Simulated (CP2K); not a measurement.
Crystal: Ga2AsP.

```
As Ga P
1.0
     6.80663    0.00000    0.00000
     5.67195    3.76286    0.00000
     5.67195    1.71035    3.35169
As Ga P
1 2 1
Direct
  0.87507 0.87507 0.87507
  0.49751 0.49751 0.49751
  0.00244 0.00244 0.00244
  0.37498 0.37498 0.37498
```

The cell comes from a database or a generator and needn't be the stable form of this composition.

| Item | Value |
| --- | --- |
| Program | CP2K 2026.2 |
| Task | single point |
| Functional | PBEsol |
| Potentials or basis | POTENTIAL_UZH As GTH-PBE-q5, Ga GTH-PBE-q13, P GTH-PBE-q5; TZVP-MOLOPT-PBE-GTH basis |
| Density cutoff | 6123 eV |
| k mesh | 8 × 8 × 8 |
| Occupations | fermi-dirac, width 0.05 eV |
| Spin | no spin polarisation |

On this cell: pressure 1.3 GPa; largest force 0.048 eV/Å; band gap on the k mesh 0.86 eV, direct.

The same run follows on a disturbed copy (atoms moved at random, drawn with an rms of 0.05 Å):

```
CELL_PARAMETERS angstrom
6.80663 0.00000 0.00000
5.67195 3.76286 0.00000
5.67195 1.71035 3.35169
ATOMIC_POSITIONS crystal
As 0.87177 0.88306 0.86988
Ga 0.50048 0.48810 0.50169
Ga 0.99157 0.01256 0.00958
P 0.36914 0.37405 0.38261
```

Task: What does the disturbed cell give?

Result: The energy moves by +7.7 meV/atom; pressure 1.4 GPa; largest force 0.655 eV/Å; band gap on the k mesh 0.64 eV, direct.

Forces on the atoms (eV/Å):
```
As   0.310 -0.410  0.406
Ga   0.047  0.522 -0.306
Ga  -0.255 -0.366 -0.021
P   -0.108  0.253 -0.084
```

Stress tensor (GPa, compression positive):
```
 2.02 -0.09  0.60
-0.09  1.42 -0.20
 0.60 -0.20  0.88
```

Caveats: the potentials were made for another functional, which shifts forces and pressure; the basis of atomic orbitals isn't converged, which shifts pressures, moduli and gaps.

A k mesh can miss the band edges.

Cost: of two timed runs behind this (PBEsol single point; inputs of 4 atoms), the shorter needed 61 s of wall time and the longer 97 s, on 3 MPI ranks of Arm Neoverse V2. Launch command: `OMP_NUM_THREADS=1 mpirun -n 3 cp2k.psmp -i ga2asp_scf.inp -o ga2asp_scf.out`. The hosts were shared with other jobs.
